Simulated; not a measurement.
# GeSe (Fm-3m): notebook

The runs below take GeSe through phonons, elastic constants, with PBE.

Everything below comes from runs of the program. Logs are shortened: lines on timing, memory, paths and dates and some standing lists are left out, and cuts for length are marked.

### Step 1. The structure

Symmetry: Fm-3m, No. 225, cubic system. The conventional cell has a = 5.617 Å, b = 5.617 Å, c = 5.617 Å, α = 90.00°, β = 90.00°, γ = 90.00°. Around Se (site symmetry m-3m) lie 6 Ge at 2.81 Å. Ge (site symmetry m-3m) is surrounded by 6 Se at 2.81 Å.

Measurements of this composition are mostly on another form, of space group No. 62.

### Step 2. Phonons, PBE

Input file input.yaml:

```yaml
crystal:
  lattice:
    - [0.0, 2.8084536552, 2.8084536552]
    - [2.8084536552, 0.0, 2.8084536552]
    - [2.8084536552, 2.8084536552, 0.0]
  atoms:
    - { symbol: Se, position: [0.5, 0.5, 0.5] }
    - { symbol: Ge, position: [0.0, 0.0, 0.0] }
hamiltonian:
  xc: pbe
  pseudopotentials: { kind: paw }
kpoints:
  mp_grid: { grid: [6, 6, 6] }
scf:
  occupations: { method: fermi_dirac, width: 0.05 }
phonons:
  method: dfpt
```

Potentials or basis: built-in PAW.

The run is started by

```bash
$ dft run input.yaml --threads 2 --pin off --max-ram 5632MiB --backend cpu --events-out ev --progress --plain --runs-dir out
```

The program printed:

```text
Warning: RAYON_NUM_THREADS=2 ignored (pool sized by the plan → 2); use --threads N
Engine: dft, aarch64-unknown-linux-gnu
Pseudopotentials: kind: paw
Pseudopotential: Se, paw, valence charge 16, recommended cutoff 420 eV (normal), Se.paw
Pseudopotential: Ge, paw, valence charge 14, recommended cutoff 420 eV (normal), Ge.paw
Functional definition: PBE
  parameter kappa = 0.804
  parameter beta = 0.06672455060314922
  exchange = pbe_x(kappa = kappa, mu = beta*pi^2/3)
  correlation = pbe_c(beta = beta)
Crystal: 2 atoms, lattice volume = 44.303 Å³
Basis set: ecut = 420 eV, 893 PW (Γ), exchange–correlation on 54×54×54 points (8 copies of the dense FFT grid, shifted against one another)
Bands: 19, of which v1, the nominal top of the filled ones, is band 15 counted from 1 (14 counted from 0)
Symmetry: 48 space group operations
k-points: 30 of 216 (irreducible under 8 space group operations, time reversal used)
Non-local potential: Se, projectors of the file, l = 0: 2, l = 1: 2, l = 2: 3, l = 3: 1
Non-local potential: Ge, projectors of the file, l = 0: 2, l = 1: 2, l = 2: 3, l = 3: 1
PAW form: soft (Blöchl's): semilocal exchange-correlation on the pseudo side does not see the compensation charge
PAW one-centre angular grid: Se, 590 points (default); XC on 64 Gauss nodes
PAW one-centre angular grid: Ge, 590 points (default); XC on 64 Gauss nodes
Initial density: superposition of atomic densities (neutral atoms: chi_scale 0, normalization atom), corrected by the library's trained network
Initial wavefunctions: pseudopotential atomic-orbital guess
Functional: x = pbe(κ = 0.804, μ = 0.2195149727645171), c = pbe(β = 0.06672455060314922)
SCF iter   1: F=—  HF=-9764.492262 eV  |F-HF|=—  |Δ(HF+E_count)|=         —  Δρ=1.68e-3  dr2=1.82e-3  ethr=1.77e-3  ⟨swp⟩=5.6  Hψ=2572  notcnv=0
preconditioner: auto → none  [insulator: Δε(μ)=0.129 eV  Ē_g=10.148 eV  σ=0.050 eV  W_gap=0.57  n_scr=14 (ndim 8)  ℏωp=17.6 eV  f_vac=0.007  D(μ)=0.25/eV (n_scr^D=0)  ε∞_Penn≈4.0]
SCF iter   2: F=—  HF=-9764.491619 eV  |F-HF|=—  |Δ(HF+E_count)|=   6.43e-4  Δρ=7.98e-4  dr2=4.07e-4  ethr=6.07e-6  ⟨swp⟩=2.3  Hψ=1250  notcnv=0
SCF iter   3: F=—  HF=-9764.491589 eV  |F-HF|=—  |Δ(HF+E_count)|=   3.00e-5  Δρ=3.29e-4  dr2=4.10e-5  ethr=1.36e-6  ⟨swp⟩=2.1  Hψ=903  notcnv=0
SCF iter   4: F=—  HF=-9764.491569 eV  |F-HF|=—  |Δ(HF+E_count)|=   2.00e-5  Δρ=8.57e-5  dr2=2.63e-6  ethr=1.37e-7  ⟨swp⟩=2.1  Hψ=889  notcnv=0
SCF iter   5: F=—  HF=-9764.491567 eV  |F-HF|=—  |Δ(HF+E_count)|=   1.68e-6  Δρ=2.14e-5  dr2=7.65e-8  ethr=8.78e-9  ⟨swp⟩=2.0  Hψ=1021  notcnv=0
SCF iter   6: F=—  HF=-9764.491567 eV  |F-HF|=—  |Δ(HF+E_count)|=   1.84e-7  Δρ=6.23e-6  dr2=7.64e-9  ethr=2.55e-10  ⟨swp⟩=2.0  Hψ=871  notcnv=0
SCF iter   7: F=—  HF=-9764.491567 eV  |F-HF|=—  |Δ(HF+E_count)|=   4.88e-9  Δρ=5.99e-7  dr2=8.12e-11  ethr=2.55e-11  ⟨swp⟩=2.0  Hψ=1021  notcnv=0
SCF iter   8: F=—  HF=-9764.491567 eV  |F-HF|=—  |Δ(HF+E_count)|=  3.46e-11  Δρ=1.83e-7  dr2=8.62e-12  ethr=1.00e-12  ⟨swp⟩=5.1  Hψ=2452  notcnv=0
SCF iter   9: F=-9764.491567 eV  HF=-9764.491567 eV  |F-HF|=3.64e-12  |Δ(HF+E_count)|=  9.09e-12  Δρ=4.31e-8  dr2=4.41e-13  ethr=1.00e-12  ⟨swp⟩=5.0  Hψ=2174  notcnv=0
SCF 1 converged in 9 iterations: F = -9764.491567 eV  dr2 = 4.41e-13
DFPT response loops at Γ: preconditioner auto → Kerker (q_TF=auto, 2.557 Å⁻¹) (partly filled bands, converged f_vac=0.007); β = 1.00, the filter's whole step (`scf.mixing.beta` (0.50) is not read by the response loops under this deck's `scf.mixing.preconditioner`; to damp them name `kerker` or `kerker_dos`, under which they read `scf.mixing.beta`, and type it under 1.00, their step now; both keys bind the ground state too); Broyden in place of MSR1
SCF converged after 9 iterations
Free energy (F): -9764.491567 eV
Harris-Foulkes:  -9764.491567 eV  (|F-HF|=3.64e-12)
Internal energy: -9764.489691 eV  (E = F + TS)
E sigma→0 (E₀):  -9764.490629 eV
Entropy (-TS):   -0.001877 eV (-0.938 meV/atom)
Fermi energy:    9.776953 eV
--- Per-component energies (eV) ---
  E_band       = -504.401795
  E_kinetic    = 227.350872
  E_local      = -4541.263734  (includes V_loc(G=0)·N_el)
  E_nonlocal   = -182.015398
  E_hartree    = 2118.794769
  E_xc         = -179.607809
  E_vxc        = -162.323917  (∫ρ·V_xc dr)
  E_paw        = -3925.592616  (= ΣΔE_a)
  E_vpaw       = -83.738900  (= ΣTr[D̂ρ^β])
  E_aug_tail   = -0.000199  (compensation charges beyond the density's cutoff)
  E_ewald      = -3282.155575
  E_smearing   = -0.001877  (= −TS)
  E_closure    = 0.000000  (closes the sum)
  Σ components = -9764.491567   (vs F -9764.491567, Δ=0.00e0)
--- Band table (eV; the first three rows and the last of 30) ---
  k-point 0: bands = ["-38.3944", "-38.3944", "-38.3927", "-38.3927", "-38.3927", "-15.4847", "-15.4847", "-15.4826", "-15.4826", "-15.4826", "-5.2426", "4.1886", "7.3554", "7.3554", "7.3554", "13.7599", "13.7599", "13.7599", "15.6732"]
  k-point 1: bands = ["-38.3944", "-38.3944", "-38.3927", "-38.3927", "-38.3927", "-15.4854", "-15.4854", "-15.4823", "-15.4815", "-15.4815", "-4.9719", "2.9964", "7.3757", "7.3757", "8.0955", "12.5259", "12.5259", "12.5790", "15.7705"]
  k-point 2: bands = ["-38.3944", "-38.3944", "-38.3926", "-38.3925", "-38.3925", "-15.4870", "-15.4870", "-15.4818", "-15.4791", "-15.4791", "-4.2744", "1.1185", "7.4872", "7.4872", "8.9650", "10.9566", "10.9660", "10.9660", "17.0497"]
  k-point 29: bands = ["-38.3945", "-38.3942", "-38.3927", "-38.3924", "-38.3923", "-15.4929", "-15.4836", "-15.4828", "-15.4781", "-15.4756", "-3.3754", "1.5211", "3.6977", "4.7532", "7.5758", "12.1836", "14.0278", "15.8789", "15.9718"]
--- Phonons (Γ-DFPT): 2 representative perturbations + reference, on 30 of 216 k-points (Σ response iterations 6) ---
  k mesh reduced under 8 symmetry operations, with k and −k counted as one. Each operation leaves every solved perturbation unchanged. A smaller set is not used because it would not reduce the number of displacements times k-points to solve
  ASR residual: 9.430e-6 → 0.000e0 eV/Å²; symmetrization residual: 1.121e-5 eV/Å²
  ASR residual per site (eV/Å²): 9.43e-6 1.69e-6
  Γ frequencies (cm⁻¹): -114.66 -114.66 -114.66 0.00 0.00 0.00
  non-analytic LO–TO correction: not included (Born effective charges unavailable; polar crystals: no LO–TO splitting at Γ)
```

Run time: 3.8 s. Hardware: 2 threads of Arm Neoverse V2, shared host; peak memory 0.42 GiB.

Results:

```
Free energy                                             : -9764.4916 eV
Band gap on the k mesh                                  : 0.14 eV, direct
Highest phonon frequency at Γ, LO-TO splitting left out : 0 cm⁻¹
Most unstable mode                                      : 115i cm⁻¹
```

Phonon frequencies in cm⁻¹ (negative: imaginary):
| q point | frequencies |
| --- | --- |
| (0.000, 0.000, 0.000) | -115 -115 -115 0 0 0 |

Caveat: some modes are imaginary. A k mesh can miss the band edges.

### Step 3. Elastic constants, PBE

input.yaml, as its differences from that of step 2:

```diff
@@ -15,3 +15,7 @@
   occupations: { method: fermi_dirac, width: 0.05 }
-phonons:
-  method: dfpt
+output:
+  forces: true
+  stress: true
+elastic:
+  mode: relaxed_ion
+  stencil: two_point
```

Potentials or basis: built-in PAW.

The run is started by

```bash
$ dft run input.yaml --threads 2 --pin off --max-ram 5632MiB --backend cpu --events-out ev --progress --plain --runs-dir out
```

The program printed:

```text
Warning: RAYON_NUM_THREADS=2 ignored (pool sized by the plan → 2); use --threads N
[... 9 set-up lines as earlier in the session ...]
Crystal: 2 atoms, lattice volume = 44.303 Å³
Basis set: ecut = 420 eV, 893 PW (Γ), exchange–correlation on 54×54×54 points (8 copies of the dense FFT grid, shifted against one another)
Bands: 19, of which v1, the nominal top of the filled ones, is band 15 counted from 1 (14 counted from 0)
[... 1 set-up line as earlier in the session ...]
Space group: Fm-3m (ITA 225), of the structure as read, at distance tolerance 3.5e-5 Å
k-points: 16 of 216
[... 8 set-up lines as earlier in the session ...]
SCF iter   1: F=—  HF=-9764.492233 eV  |F-HF|=—  |Δ(HF+E_count)|=         —  Δρ=1.68e-3  dr2=1.83e-3  ethr=1.77e-3  ⟨swp⟩=5.6  Hψ=1364  notcnv=0
preconditioner: auto → none  [insulator: Δε(μ)=0.129 eV  Ē_g=10.148 eV  σ=0.050 eV  W_gap=0.57  n_scr=14 (ndim 8)  ℏωp=17.6 eV  f_vac=0.007  D(μ)=0.25/eV (n_scr^D=0)  ε∞_Penn≈4.0]
SCF iter   2: F=—  HF=-9764.491612 eV  |F-HF|=—  |Δ(HF+E_count)|=   6.21e-4  Δρ=7.95e-4  dr2=4.05e-4  ethr=6.10e-6  ⟨swp⟩=2.4  Hψ=675  notcnv=0
SCF iter   3: F=—  HF=-9764.491581 eV  |F-HF|=—  |Δ(HF+E_count)|=   3.10e-5  Δρ=3.28e-4  dr2=4.11e-5  ethr=1.35e-6  ⟨swp⟩=2.1  Hψ=487  notcnv=0
SCF iter   4: F=—  HF=-9764.491567 eV  |F-HF|=—  |Δ(HF+E_count)|=   1.36e-5  Δρ=8.50e-5  dr2=2.65e-6  ethr=1.37e-7  ⟨swp⟩=2.1  Hψ=472  notcnv=0
SCF iter   5: F=—  HF=-9764.491567 eV  |F-HF|=—  |Δ(HF+E_count)|=   2.20e-7  Δρ=2.13e-5  dr2=7.51e-8  ethr=8.85e-9  ⟨swp⟩=2.0  Hψ=545  notcnv=0
SCF iter   6: F=—  HF=-9764.491567 eV  |F-HF|=—  |Δ(HF+E_count)|=   1.83e-7  Δρ=6.16e-6  dr2=7.36e-9  ethr=2.50e-10  ⟨swp⟩=2.0  Hψ=465  notcnv=0
SCF iter   7: F=—  HF=-9764.491567 eV  |F-HF|=—  |Δ(HF+E_count)|=   4.07e-9  Δρ=5.85e-7  dr2=7.90e-11  ethr=2.45e-11  ⟨swp⟩=2.0  Hψ=545  notcnv=0
SCF iter   8: F=—  HF=-9764.491567 eV  |F-HF|=—  |Δ(HF+E_count)|=  2.00e-11  Δρ=1.69e-7  dr2=7.64e-12  ethr=2.63e-13 (applied; sched 1.00e-12)  ⟨swp⟩=2.0  Hψ=545  notcnv=0
SCF iter   9: F=—  HF=-9764.491567 eV  |F-HF|=—  |Δ(HF+E_count)|=  3.64e-12  Δρ=4.02e-8  dr2=3.99e-13  ethr=2.55e-14 (applied; sched 1.00e-12)  ⟨swp⟩=2.0  Hψ=544  notcnv=0
SCF iter  10: F=-9764.491567 eV  HF=-9764.491567 eV  |F-HF|=0.00e0  |Δ(HF+E_count)|=  3.64e-12  Δρ=9.70e-10  dr2=2.67e-16  ethr=1.00e-12  ⟨swp⟩=4.0  Hψ=1079  notcnv=0
SCF 1 converged in 10 iterations: F = -9764.491567 eV  dr2 = 2.67e-16
Crystal: 2 atoms, lattice volume = 44.214 Å³
Basis set: ecut = 420 eV, 877 PW (Γ), exchange–correlation on 54×54×54 points (8 copies of the dense FFT grid, shifted against one another)
Symmetry: 16 space group operations
k-points: 30 of 216
Initial density: handed on by an earlier stage of this run
Initial wavefunctions: those handed on with the density
iter 1 solved again at ethr=3.45e-8 eV; its pass at ethr=3.10e-3 eV (dr2=1.03e-5 eV) is discarded
[... 34 lines left out ...]
iter 1 solved again at ethr=8.39e-10 eV; its pass at ethr=3.10e-3 eV (dr2=2.52e-7 eV) is discarded
SCF iter   1: F=—  HF=-9764.491397 eV  |F-HF|=—  |Δ(HF+E_count)|=         —  Δρ=1.65e-4  dr2=2.52e-7  ethr=8.39e-10  ⟨swp⟩=1.4  Hψ=4087  notcnv=0
SCF iter   2: F=—  HF=-9764.491517 eV  |F-HF|=—  |Δ(HF+E_count)|=   1.20e-4  Δρ=8.26e-5  dr2=6.23e-8  ethr=8.39e-10  ⟨swp⟩=1.4  Hψ=894  notcnv=0
SCF iter   3: F=—  HF=-9764.491555 eV  |F-HF|=—  |Δ(HF+E_count)|=   3.79e-5  Δρ=1.32e-6  dr2=3.36e-10  ethr=2.08e-10  ⟨swp⟩=1.0  Hψ=876  notcnv=0
SCF iter   4: F=—  HF=-9764.491555 eV  |F-HF|=—  |Δ(HF+E_count)|=   4.89e-9  Δρ=1.98e-7  dr2=9.35e-12  ethr=1.12e-12  ⟨swp⟩=2.0  Hψ=1566  notcnv=0
SCF iter   5: F=—  HF=-9764.491555 eV  |F-HF|=—  |Δ(HF+E_count)|=  5.46e-12  Δρ=5.15e-8  dr2=1.37e-12  ethr=3.12e-14 (applied; sched 1.00e-12)  ⟨swp⟩=2.0  Hψ=1321  notcnv=0
SCF iter   6: F=-9764.491555 eV  HF=-9764.491555 eV  |F-HF|=3.64e-12  |Δ(HF+E_count)|=  3.64e-12  Δρ=1.23e-8  dr2=8.26e-14  ethr=1.00e-12  ⟨swp⟩=3.0  Hψ=3238  notcnv=0
SCF 5 converged in 6 iterations: F = -9764.491555 eV  dr2 = 8.26e-14
SCF converged after 10 iterations
Free energy (F): -9764.491567 eV
Harris-Foulkes:  -9764.491567 eV  (|F-HF|=0.00e0)
Internal energy: -9764.489691 eV  (E = F + TS)
E sigma→0 (E₀):  -9764.490629 eV
Entropy (-TS):   -0.001877 eV (-0.938 meV/atom)
Fermi energy:    9.776953 eV
--- Per-component energies (eV) ---
  E_band       = -504.401749
  E_kinetic    = 227.350873
  E_local      = -4541.263706  (includes V_loc(G=0)·N_el)
  E_nonlocal   = -182.015386
  E_hartree    = 2118.794745
  E_xc         = -179.607809
  E_vxc        = -162.323918  (∫ρ·V_xc dr)
  E_paw        = -3925.592634  (= ΣΔE_a)
  E_vpaw       = -83.738901  (= ΣTr[D̂ρ^β])
  E_aug_tail   = -0.000199  (compensation charges beyond the density's cutoff)
  E_ewald      = -3282.155575
  E_smearing   = -0.001877  (= −TS)
  E_closure    = 0.000000  (closes the sum)
  Σ components = -9764.491567   (vs F -9764.491567, Δ=0.00e0)
--- Forces (eV/Å), atoms counted from 1 ---
  atom   1  Se     0.00000000    -0.00000000    -0.00000000
  atom   2  Ge    -0.00000000     0.00000000     0.00000000
  max |Σ_I F_I| component: 1.17e-30 eV/Å
--- Stress (GPa, compression-positive) ---
        1.339252      -0.000000       0.000000
       -0.000000       1.339252      -0.000000
        0.000000      -0.000000       1.339252
  P = ⅓ Tr σ = 1.3393 GPa (13.393 kbar)
--- Band table (eV; the first three rows and the last of 16) ---
  k-point 0: bands = ["-38.3944", "-38.3944", "-38.3927", "-38.3927", "-38.3927", "-15.4847", "-15.4847", "-15.4826", "-15.4826", "-15.4826", "-5.2426", "4.1886", "7.3554", "7.3554", "7.3554", "13.7599", "13.7599", "13.7599", "15.6732"]
  k-point 1: bands = ["-38.3944", "-38.3944", "-38.3927", "-38.3927", "-38.3927", "-15.4854", "-15.4854", "-15.4823", "-15.4815", "-15.4815", "-4.9719", "2.9964", "7.3757", "7.3757", "8.0955", "12.5259", "12.5259", "12.5790", "15.7705"]
  k-point 2: bands = ["-38.3944", "-38.3944", "-38.3926", "-38.3925", "-38.3925", "-15.4870", "-15.4870", "-15.4818", "-15.4791", "-15.4791", "-4.2744", "1.1185", "7.4872", "7.4872", "8.9650", "10.9566", "10.9660", "10.9660", "17.0497"]
  k-point 15: bands = ["-38.3945", "-38.3942", "-38.3927", "-38.3924", "-38.3923", "-15.4929", "-15.4836", "-15.4828", "-15.4780", "-15.4756", "-3.3754", "1.5211", "3.6977", "4.7532", "7.5758", "12.1836", "14.0278", "15.8789", "15.9718"]
--- Elastic constants: 2 strain directions × 2 members + reference (group order 48) ---
  dense FFT box of the reference and of every strained cell: 27×27×27
  strains applied: 11, 23; error gains: componentwise 1.00 (the most a stress slope's error grows in a printed constant), spectral 1.73 (1 for all six strains in a standard setting)
  C = ∂σ_k/∂η_j (tension-positive GPa; Voigt order 11 22 33 23 13 12):
       163.557     12.385     12.385     -0.000     -0.000     -0.000
        12.385    163.557     12.385     -0.000     -0.000      0.000
        12.385     12.385    163.557     -0.000      0.000      0.000
        -0.000      0.000      0.000     18.710      0.000      0.000
         0.000      0.000     -0.000     -0.000     18.710      0.000
         0.000     -0.000      0.000     -0.000     -0.000     18.710
  reference stress σ⁰ (GPa):     -1.339     -1.339     -1.339      0.000     -0.000      0.000
  C* (energy form; C + prestress term) asymmetry max|C*_kj − C*_jk| = 3.553e-15 GPa — a small one proves nothing (zero by symmetry where the batch's group is 432, −43m or m−3m); a large one is finite-difference/SCF noise where every solve meets its electron count
  moduli (Voigt/Reuss/Hill, GPa): K = 62.78/62.78/62.78   G = 41.46/26.77/34.11   E = 86.64   ν = 0.270
  mechanically stable: yes (min eigenvalue of sym C = 18.71 GPa)
  strain η (Voigt 11):  stress-route row diagonal C_11 = 163.56 GPa, energy-path curvature d²(F+E_count+ΔE)/dδ²/Ω₀ = 162.64 GPa
         δ    σ_11 (GPa)             F (eV)   n_scf  n_hpsi   n_pw
    -2.000e-3      -1.6698       -9764.4907367       8   10409    881   relax 0 steps, max|allowed force component| 4.59e-30 eV/Å
     2.000e-3      -1.0156       -9764.4922203       8   11144    893   relax 0 steps, max|allowed force component| 2.92e-29 eV/Å
  strain η (Voigt 23):  stress-route row diagonal C_44 = 18.71 GPa, energy-path curvature d²(F+E_count+ΔE)/dδ²/Ω₀ = 18.95 GPa
         δ    σ_23 (GPa)             F (eV)   n_scf  n_hpsi   n_pw
    -2.000e-3      -0.0374       -9764.4915549       6   14564    889   relax 0 steps, max|allowed force component| 4.52e-29 eV/Å
     2.000e-3       0.0374       -9764.4915549       6   12730    889   relax 0 steps, max|allowed force component| 5.44e-29 eV/Å
```

It took 4 s on 2 threads of Arm Neoverse V2, shared host; peak memory 0.35 GiB.

What came out:

| Quantity | Value |
| --- | --- |
| Free energy | -9764.4916 eV |
| Pressure | 1.3 GPa |
| Band gap on the k mesh | 0.14 eV, direct |
| Elastic constants C11, C12, C44 | 164, 12, 19 GPa |
| Voigt bulk modulus | 63 GPa |

Levels at points of the mesh, in eV from the valence-band top:
```tsv
k point	band 13	band 14	band 15	band 16	band 17	band 18
(0.00, 0.00, 0.00)	-2.35	-2.35	-2.35	4.05	4.05	4.05
(0.00, 0.00, -0.50)	-2.11	-2.11	0.00	0.14	0.60	0.60
(0.00, -0.50, -0.50)	-6.43	-4.21	-4.21	2.79	5.60	5.60
```

Elastic tensor in Voigt notation (GPa, in the Cartesian axes of the cell as first typed):
```
164  12  12   0   0   0
 12 164  12   0   0   0
 12  12 164   0   0   0
  0   0   0  19   0   0
  0   0   0   0  19   0
  0   0   0   0   0  19
```

A k mesh can miss the band edges.
